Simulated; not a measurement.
# InP (P6_3mc): settings compared

Aim: see how the results for InP move with the level of theory and the settings. Levels: revPBE+D3(BJ), revPBE+D4, RPBE. Tasks: relaxation of cell and atoms.

All numbers are computed with an electronic-structure code; they aren't measurements. Logs are shortened: lines on timing, memory, paths and dates and some standing lists are left out, and cuts for length are marked.

## 1. The structure

It takes space group P6_3mc (No. 186, hexagonal). Conventional cell: a = 4.168 Å, b = 4.168 Å, c = 6.840 Å, α = 90.00°, β = 90.00°, γ = 120.00°. Around In (site symmetry 3m) lie 4 P at 2.55 to 2.56 Å. P (site symmetry 3m) is surrounded by 4 In at 2.55 to 2.56 Å.

Measurements of this composition are mostly on another form, of space group No. 216.

## 2. Relaxation of cell and atoms, revPBE+D3(BJ)

input.yaml

```yaml
crystal:
  lattice:
    - [4.1681106533, 0.0, 0.0]
    - [-2.0840553266, 3.6096897115, 0.0]
    - [0.0, 0.0, 6.83999007]
  atoms:
    - { symbol: In, position: [0.3333333333, 0.6666666667, 0.00019625] }
    - { symbol: In, position: [0.6666666667, 0.3333333333, 0.50019625] }
    - { symbol: P, position: [0.3333333333, 0.6666666667, 0.37480475] }
    - { symbol: P, position: [0.6666666667, 0.3333333333, 0.87480475] }
hamiltonian:
  xc: revpbe
  pseudopotentials: { kind: paw }
  dispersion: d3bj
kpoints:
  mp_grid: { grid: [7, 7, 4] }
scf:
  occupations: { method: fermi_dirac, width: 0.05 }
output:
  forces: true
  stress: true
  eigenvalues: true
  write_density: true
  write_potential: true
  elf: true
  volumetric_format: npy
relax:
  f_tol: 0.01
  max_steps: 40
  cell: { stress_tol: 0.05 }
```

Potentials or basis: built-in PAW.

On the command line:

```
dft run input.yaml --threads 2 --pin off --max-ram 5632MiB --backend cpu --events-out ev --progress --plain --runs-dir out
```

Output:

```text
Warning: RAYON_NUM_THREADS=2 ignored (pool sized by the plan → 2); use --threads N
Engine: dft, x86_64-unknown-linux-gnu
Pseudopotentials: kind: paw
Pseudopotential: In, paw, valence charge 13, recommended cutoff 420 eV (normal), In.paw
Pseudopotential: P, paw, valence charge 5, recommended cutoff 420 eV (normal), P.paw
Functional definition: revPBE
  parameter kappa = 1.245
  parameter beta = 0.06672455060314922
  exchange = pbe_x(kappa = kappa, mu = beta*pi^2/3)
  correlation = pbe_c(beta = beta)
Crystal: 4 atoms, lattice volume = 102.912 Å³
Basis set: ecut = 420 eV, 1985 PW (Γ), exchange–correlation on 60×60×96 points (8 copies of the dense FFT grid, shifted against one another)
Bands: 22, of which v1, the nominal top of the filled ones, is band 18 counted from 1 (17 counted from 0)
Symmetry: 12 space group operations
Space group: P63mc (ITA 186), of the structure as read, at distance tolerance 4.7e-5 Å
k-points: 24 of 196 (time reversal used)
Non-local potential: In, projectors of the file, l = 0: 2, l = 1: 2, l = 2: 2, l = 3: 2
Non-local potential: P, projectors of the file, l = 0: 2, l = 1: 2, l = 2: 2
PAW form: soft (Blöchl's): semilocal exchange-correlation on the pseudo side does not see the compensation charge
PAW frozen core: In, regenerated for the run's functional, and the local potential with it (the file was generated under x = pbe(κ = 0.804, μ = 0.2195149727645171), c = pbe(β = 0.06672455060314922))
PAW frozen core: P, regenerated for the run's functional, and the local potential with it (the file was generated under x = pbe(κ = 0.804, μ = 0.2195149727645171), c = pbe(β = 0.06672455060314922))
PAW one-centre angular grid: In, 590 points (default); XC on 64 Gauss nodes
PAW one-centre angular grid: P, 110 points (default); XC on 64 Gauss nodes
Initial density: superposition of atomic densities (neutral atoms: chi_scale 0, normalization atom), corrected by the library's trained network
Initial wavefunctions: pseudopotential atomic-orbital guess
Functional: x = revpbe(κ = 1.245, μ = 0.2195149727645171), c = pbe(β = 0.06672455060314922)
SCF iter   1: F=—  HF=-12726.950080 eV  |F-HF|=—  |Δ(HF+E_count)|=         —  Δρ=2.70e-3  dr2=6.96e-3  ethr=1.77e-3  ⟨swp⟩=7.0  Hψ=2818  notcnv=0
preconditioner: auto → Resta (q_TF=auto, 2.290 Å⁻¹)  ε∞=3.7  [insulator: Δε(μ)=0.745 eV  Ē_g=13.313 eV  σ=0.050 eV  W_gap=1.00  n_scr=22 (ndim 8)  ℏωp=22.0 eV  f_vac=0.034  D(μ)=0.00/eV (n_scr^D=0)  ε∞_Penn≈3.7]
SCF iter   2: F=—  HF=-12726.943506 eV  |F-HF|=—  |Δ(HF+E_count)|=   6.57e-3  Δρ=6.23e-4  dr2=3.36e-4  ethr=1.93e-5  ⟨swp⟩=2.5  Hψ=1189  notcnv=0
SCF iter   3: F=—  HF=-12726.943495 eV  |F-HF|=—  |Δ(HF+E_count)|=   1.13e-5  Δρ=3.35e-4  dr2=9.63e-5  ethr=9.33e-7  ⟨swp⟩=2.8  Hψ=938  notcnv=0
SCF iter   4: F=—  HF=-12726.943523 eV  |F-HF|=—  |Δ(HF+E_count)|=   2.82e-5  Δρ=5.46e-5  dr2=3.67e-6  ethr=2.67e-7  ⟨swp⟩=2.0  Hψ=733  notcnv=0
SCF iter   5: F=—  HF=-12726.943527 eV  |F-HF|=—  |Δ(HF+E_count)|=   4.35e-6  Δρ=1.10e-5  dr2=1.55e-7  ethr=1.02e-8  ⟨swp⟩=2.5  Hψ=948  notcnv=0
SCF iter   6: F=-12726.943528 eV  HF=-12726.943528 eV  |F-HF|=1.17e-8  |Δ(HF+E_count)|=   4.53e-7  Δρ=2.43e-6  dr2=6.34e-9  ethr=2.78e-10  ⟨swp⟩=12.1  Hψ=4266  notcnv=0
SCF 1 converged in 6 iterations: F = -12726.943528 eV  dr2 = 6.34e-9
relax step   1: F+E_penalty+E_count = -12726.94352773 eV  Δ(F+E_penalty+E_count) = +0.000e0 eV  max|allowed force component| = 9.761e-3 eV/Å  Δτ_max = 0.0000 Å  P = -1.049 GPa  Ω = 102.912 Å³  (6 SCF iters, dr2 threshold 1.00e-7 eV, accepted)
Crystal: 4 atoms, lattice volume = 100.860 Å³
Basis set: ecut = 420 eV, 1967 PW (Γ), exchange–correlation on 60×60×96 points (8 copies of the dense FFT grid, shifted against one another)
Initial density: handed on by an earlier stage of this run
Initial wavefunctions: those handed on with the density
iter 1 solved again at ethr=3.61e-6 eV; its pass at ethr=3.10e-3 eV (dr2=1.30e-3 eV) is discarded
SCF iter   1: F=—  HF=-12726.949702 eV  |F-HF|=—  |Δ(HF+E_count)|=         —  Δρ=8.54e-4  dr2=1.32e-3  ethr=3.61e-6  ⟨swp⟩=2.2  Hψ=3390  notcnv=0
preconditioner: auto → Resta (q_TF=auto, 2.298 Å⁻¹)  ε∞=3.8  [insulator: Δε(μ)=0.867 eV  Ē_g=13.351 eV  σ=0.050 eV  W_gap=1.00  n_scr=22 (ndim 8)  ℏωp=22.2 eV  f_vac=0.029  D(μ)=0.00/eV (n_scr^D=0)  ε∞_Penn≈3.8]
SCF iter   2: F=—  HF=-12726.949421 eV  |F-HF|=—  |Δ(HF+E_count)|=   2.81e-4  Δρ=4.11e-4  dr2=2.71e-4  ethr=3.61e-6  ⟨swp⟩=2.0  Hψ=649  notcnv=0
SCF iter   3: F=—  HF=-12726.949434 eV  |F-HF|=—  |Δ(HF+E_count)|=   1.26e-5  Δρ=1.22e-4  dr2=2.32e-5  ethr=7.53e-7  ⟨swp⟩=2.0  Hψ=723  notcnv=0
SCF iter   4: F=—  HF=-12726.949464 eV  |F-HF|=—  |Δ(HF+E_count)|=   3.02e-5  Δρ=3.26e-5  dr2=1.91e-6  ethr=6.44e-8  ⟨swp⟩=2.0  Hψ=729  notcnv=0
SCF iter   5: F=-12726.949469 eV  HF=-12726.949468 eV  |F-HF|=6.44e-7  |Δ(HF+E_count)|=   3.93e-6  Δρ=1.32e-5  dr2=1.79e-7  ethr=1.11e-9  ⟨swp⟩=13.2  Hψ=4647  notcnv=0
SCF 2 converged in 5 iterations: F = -12726.949469 eV  dr2 = 1.79e-7
relax step   2: F+E_penalty+E_count = -12726.94946856 eV  Δ(F+E_penalty+E_count) = -5.941e-3 eV  max|allowed force component| = 4.861e-4 eV/Å  Δτ_max = 0.0022 Å  P = +0.237 GPa  Ω = 100.860 Å³  energy of the carried Pulay correction = +5.153e-4 eV  (5 SCF iters, dr2 threshold 4.00e-7 eV, accepted)
Crystal: 4 atoms, lattice volume = 101.232 Å³
iter 1 solved again at ethr=1.26e-7 eV; its pass at ethr=3.10e-3 eV (dr2=4.52e-5 eV) is discarded
SCF iter   1: F=—  HF=-12726.949654 eV  |F-HF|=—  |Δ(HF+E_count)|=         —  Δρ=1.58e-4  dr2=4.39e-5  ethr=1.26e-7  ⟨swp⟩=3.0  Hψ=3242  notcnv=0
preconditioner: auto → Resta (q_TF=auto, 2.296 Å⁻¹)  ε∞=3.8  [insulator: Δε(μ)=0.841 eV  Ē_g=13.344 eV  σ=0.050 eV  W_gap=1.00  n_scr=22 (ndim 8)  ℏωp=22.1 eV  f_vac=0.032  D(μ)=0.00/eV (n_scr^D=0)  ε∞_Penn≈3.8]
SCF iter   2: F=—  HF=-12726.949639 eV  |F-HF|=—  |Δ(HF+E_count)|=   1.48e-5  Δρ=7.59e-5  dr2=8.53e-6  ethr=1.22e-7  ⟨swp⟩=2.0  Hψ=637  notcnv=0
SCF iter   3: F=—  HF=-12726.949639 eV  |F-HF|=—  |Δ(HF+E_count)|=   2.12e-7  Δρ=2.17e-5  dr2=6.48e-7  ethr=2.37e-8  ⟨swp⟩=2.0  Hψ=703  notcnv=0
SCF iter   4: F=-12726.949640 eV  HF=-12726.949640 eV  |F-HF|=7.36e-8  |Δ(HF+E_count)|=   5.81e-7  Δρ=6.08e-6  dr2=6.46e-8  ethr=4.07e-10  ⟨swp⟩=11.9  Hψ=4193  notcnv=0
SCF 3 converged in 4 iterations: F = -12726.949640 eV  dr2 = 6.46e-8
relax step   3: F+E_penalty+E_count = -12726.94963967 eV  Δ(F+E_penalty+E_count) = -1.711e-4 eV  max|allowed force component| = 4.357e-5 eV/Å  Δτ_max = 0.0001 Å  P = -0.008 GPa  Ω = 101.232 Å³  energy of the carried Pulay correction = +4.210e-4 eV  (4 SCF iters, dr2 threshold 1.46e-7 eV, accepted)
Initial wavefunctions: pseudopotential atomic-orbital guess (no wavefunctions were taken with the density)
iter 1 solved again at ethr=9.60e-7 eV; its pass at ethr=3.10e-3 eV (dr2=3.46e-4 eV) is discarded
SCF iter   1: F=—  HF=-12726.949227 eV  |F-HF|=—  |Δ(HF+E_count)|=         —  Δρ=2.40e-5  dr2=1.50e-7  ethr=9.60e-7  ⟨swp⟩=3.2  Hψ=4237  notcnv=0
eigensolver tolerance schedule: the retry pair's looser diagonalisation over-reported the residual by 2305.38 of it (diagonalisation noise at 2.50 of the residual, at the tolerance the schedule requests for it); recorded, not acted on — ethr = c·dr2/N_el stays at c = 1.0e-1
preconditioner: auto → Resta (q_TF=auto, 2.296 Å⁻¹)  ε∞=3.8  [insulator: Δε(μ)=0.843 eV  Ē_g=13.343 eV  σ=0.050 eV  W_gap=1.00  n_scr=22 (ndim 8)  ℏωp=22.1 eV  f_vac=0.032  D(μ)=0.00/eV (n_scr^D=0)  ε∞_Penn≈3.8]
SCF iter   2: F=—  HF=-12726.949223 eV  |F-HF|=—  |Δ(HF+E_count)|=   4.13e-6  Δρ=1.37e-5  dr2=5.96e-8  ethr=4.16e-10  ⟨swp⟩=3.0  Hψ=1284  notcnv=0
SCF iter   3: F=—  HF=-12726.949223 eV  |F-HF|=—  |Δ(HF+E_count)|=   1.09e-7  Δρ=4.54e-6  dr2=1.24e-8  ethr=1.66e-10  ⟨swp⟩=2.0  Hψ=969  notcnv=0
SCF iter   4: F=—  HF=-12726.949223 eV  |F-HF|=—  |Δ(HF+E_count)|=   1.96e-9  Δρ=1.80e-6  dr2=2.77e-9  ethr=3.46e-11  ⟨swp⟩=2.0  Hψ=827  notcnv=0
SCF iter   5: F=—  HF=-12726.949223 eV  |F-HF|=—  |Δ(HF+E_count)|=   4.52e-9  Δρ=5.69e-7  dr2=2.46e-10  ethr=7.68e-12  ⟨swp⟩=2.1  Hψ=972  notcnv=0
SCF iter   6: F=—  HF=-12726.949223 eV  |F-HF|=—  |Δ(HF+E_count)|=  4.22e-10  Δρ=3.05e-7  dr2=5.86e-11  ethr=1.00e-12  ⟨swp⟩=2.2  Hψ=776  notcnv=0
SCF iter   7: F=-12726.949223 eV  HF=-12726.949223 eV  |F-HF|=9.09e-12  |Δ(HF+E_count)|=  1.82e-12  Δρ=1.64e-7  dr2=1.31e-11  ethr=1.00e-12  ⟨swp⟩=7.8  Hψ=2929  notcnv=0
SCF 4 converged in 7 iterations: F = -12726.949223 eV  dr2 = 1.31e-11
relax step   4: F+E_penalty+E_count = -12726.94922264 eV  Δ(F+E_penalty+E_count) = +4.170e-4 eV  max|allowed force component| = 5.632e-5 eV/Å  Δτ_max = 0.0000 Å  P = -0.008 GPa  Ω = 101.232 Å³  stress off target by 1.20e-2 GPa  SCF on the basis re-selected at this cell (its energy is not comparable with the rows above)  (7 SCF iters)
basis re-selected at this cell: Δ(F+E_penalty+E_count) = +4.170e-4 eV, ΔP = +0.000 GPa vs the last step (what re-selecting the basis moved, of the pressure what is left beyond the Pulay correction that the steps carried, after the strain that the cell walked since its last selection, with what the two solves' SCF thresholds leave and, on support functions, any second-order correction that the steps lacked; it is no measure of the basis error at this ecutwfc). This SCF's stress stands 1.20e-2 GPa from its target on what of the cell is left free (relax.cell.stress_tol is 5.00e-2 GPa) and its largest allowed force component is 5.63e-5 eV/Å (relax.f_tol is 1.00e-2 eV/Å): within both
SCF converged after 7 iterations
Free energy (F): -12726.949223 eV
Harris-Foulkes:  -12726.949223 eV  (|F-HF|=9.09e-12)
Internal energy: -12726.949219 eV  (E = F + TS)
E sigma→0 (E₀):  -12726.949221 eV
Entropy (-TS):   -0.000003 eV (-0.001 meV/atom)
Fermi energy:    7.491168 eV
--- Per-component energies (eV) ---
  E_band       = -103.561398
  E_kinetic    = 627.201497
  E_local      = -2807.617766  (includes V_loc(G=0)·N_el)
  E_nonlocal   = 801.771377
  E_hartree    = 1109.344939
  E_xc         = -553.977493
  E_vxc        = -319.023566  (∫ρ·V_xc dr)
  E_paw        = -9466.920414  (= ΣΔE_a)
  E_vpaw       = -624.582684  (= ΣTr[D̂ρ^β])
  E_aug_tail   = 0.000059  (compensation charges beyond the density's cutoff)
  E_ewald      = -2434.465145
  E_disp       = -2.336054  (pairwise vdW)
  E_core_change = 0.049781  (= ΣΔE_core)
  E_smearing   = -0.000003  (= −TS)
  E_closure    = 0.000000  (closes the sum)
  Σ components = -12726.949223   (vs F -12726.949223, Δ=0.00e0)
--- Forces (eV/Å), atoms counted from 1 ---
  atom   1  In     0.00000000    -0.00000000     0.00005638
  atom   2  In    -0.00000000     0.00000000     0.00005638
  atom   3  P      0.00000000    -0.00000000    -0.00005627
  atom   4  P     -0.00000000     0.00000000    -0.00005627
  max |Σ_I F_I| component: 2.30e-7 eV/Å
--- Stress (GPa, compression-positive) ---
       -0.006655      -0.000000       0.000000
       -0.000000      -0.006655       0.000000
        0.000000       0.000000      -0.011972
  P = ⅓ Tr σ = -0.0084 GPa (-0.084 kbar)
--- Band table (eV; the first three rows and the last of 24) ---
  k-point 0: bands = ["-7.3071", "-7.1907", "-7.1837", "-7.1837", "-7.1615", "-7.1615", "-7.0580", "-7.0580", "-7.0249", "-7.0249", "-4.4638", "-2.7627", "1.3221", "6.0303", "6.0303", "6.9289", "7.0491", "7.0491", "7.8915", "8.3732", "11.0485", "11.0485"]
  k-point 1: bands = ["-7.2905", "-7.2082", "-7.1812", "-7.1812", "-7.1655", "-7.1655", "-7.0524", "-7.0524", "-7.0290", "-7.0290", "-4.2890", "-3.1386", "2.0109", "5.4377", "6.1567", "6.1567", "6.8707", "6.8707", "8.5326", "8.9425", "11.2044", "11.2044"]
  k-point 2: bands = ["-7.2499", "-7.2499", "-7.1741", "-7.1741", "-7.1741", "-7.1741", "-7.0400", "-7.0400", "-7.0400", "-7.0400", "-3.7982", "-3.7982", "3.5728", "3.5728", "6.4887", "6.4887", "6.4887", "6.4887", "8.9439", "8.9439", "11.6391", "11.6391"]
  k-point 23: bands = ["-7.3294", "-7.3294", "-7.1312", "-7.1312", "-7.1242", "-7.1242", "-7.0513", "-7.0513", "-7.0369", "-7.0369", "-2.3195", "-2.3195", "1.4827", "1.4827", "4.0029", "4.0029", "5.5351", "5.5351", "9.6565", "9.6565", "11.8105", "11.8105"]
--- Relaxed structure (3 steps of the walk, 3 accepted, 1 SCFs on fresh bases) ---
  F+E_penalty+E_count = -12726.94922264 eV   max|allowed force component| = 5.632e-5 eV/Å   (the final SCF, on the basis selected at the relaxed cell)
  cell:  # Å, volume = 101.2318 Å³
    - [4.142707144845248, -2.8691599852772788e-11, -4.568008782710626e-34]
    - [-2.0713535723977765, 3.587689627889631, 4.756511672903357e-34]
    - [0.0, -1.4992468920528273e-33, 6.811112367341612]
  atoms:
    - { symbol: In, position: [0.33333333333333326, 0.6666666666666665, 0.000496187204548923] }
    - { symbol: In, position: [0.6666666666666665, 0.33333333333333326, 0.5004961872045488] }
    - { symbol: P, position: [0.33333333333333326, 0.6666666666666665, 0.37450481279545106] }
    - { symbol: P, position: [0.6666666666666665, 0.33333333333333326, 0.874504812795451] }
```

Run time: 13 s. Hardware: 2 threads of Intel Xeon at 2.70GHz, shared host; peak memory 0.41 GiB.

What came out:

- Free energy: -12726.9492 eV
- Relaxed volume: 25.31 Å³/atom
- Relaxed cell: a = 4.143 Å, b = 4.143 Å, c = 6.811 Å, α = 90.00°, β = 90.00°, γ = 120.00°
- Space group after relaxing (to 0.05 Å): P6_3mc (No. 186)
- Energy gained by relaxing: 1.4 meV/atom
- Ionic steps: 4
- Pressure after relaxing: 0.0 GPa
- Band gap on the k mesh: 0.84 eV, direct

Step by step:
| step | energy change (eV) | largest force (eV/Å) | volume (Å³) |
| --- | --- | --- | --- |
| 1 | 0.0000 | 0.0098 | 102.91 |
| 2 | -0.0059 | 0.0005 | 100.86 |
| 3 | -0.0061 | 0.0000 | 101.23 |
| 4 | -0.0057 | 0.0001 | 101.23 |

Final structure:
```
In P
1.0
     4.14271    0.00000    0.00000
    -2.07135    3.58769    0.00000
     0.00000    0.00000    6.81111
In P
2 2
Direct
  0.33333 0.66667 0.00050
  0.66667 0.33333 0.50050
  0.33333 0.66667 0.37450
  0.66667 0.33333 0.87450
```

Levels at points of the mesh, in eV from the valence-band top:
```tsv
k point	band 16	band 17	band 18	band 19	band 20	band 21
(0.00, 0.00, 0.00)	-0.12	0.00	0.00	0.84	1.32	4.00
(0.00, 0.00, -0.50)	-0.56	-0.56	-0.56	1.89	1.89	4.59
```

Caveat: odd divisions of the mesh miss points on the zone boundary, where band edges often lie, so the gap on the mesh can be too wide; the plane-wave basis is chosen anew once the cell has moved, so the energies of steps on either side of that aren't comparable; spin-orbit coupling is left out, which moves the levels of the heavy elements; the PAW data sets come from PBE, with cores solved anew for the run's functional, which leaves a small shift of forces and pressure.

(Continued in part 2 of 2.)
